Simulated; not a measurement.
The system is TaC.

```
Ta C
1.0
     0.00000    2.22300    2.22300
     2.22300    0.00000    2.22300
     2.22300    2.22300    0.00000
Ta C
1 1
Direct
  0.00000 0.00000 0.00000
  0.50000 0.50000 0.50000
```

Base run:

```yaml
Program: an electronic-structure code
Functional: revPBE
Potentials_or_basis: built-in PAW
Cutoff: "420 eV (not typed: the program's choice for these potentials)"
k_mesh: 10 × 10 × 10
Occupations: fermi-dirac, width 0.05 eV
Spin: no spin polarisation
```

Its results: band gap on the k mesh none (metal or under the smearing width); pressure 9.8 GPa.

**Question.** The run is repeated on the same cell with these changes: functional from revPBE to PBE; occupations from fermi-dirac, width 0.05 eV to gaussian, width 0.011 eV. What comes out?

**Answer.** Band gap on the k mesh none (metal or under the smearing width); pressure 6.6 GPa.

Caveats: spin-orbit coupling is left out, which moves the levels of the heavy elements (some runs); the PAW data sets come from PBE, with cores solved anew for the run's functional, which leaves a small shift of forces and pressure (some runs).

Wall times with 2 atoms in the input: PBE single point, 0.69 s; revPBE band structure, 1.4 s. They ran on 2 threads of Arm Neoverse V1. Each time covers all that its run computed. The hosts were shared, so the times are rough. The program was a development build.
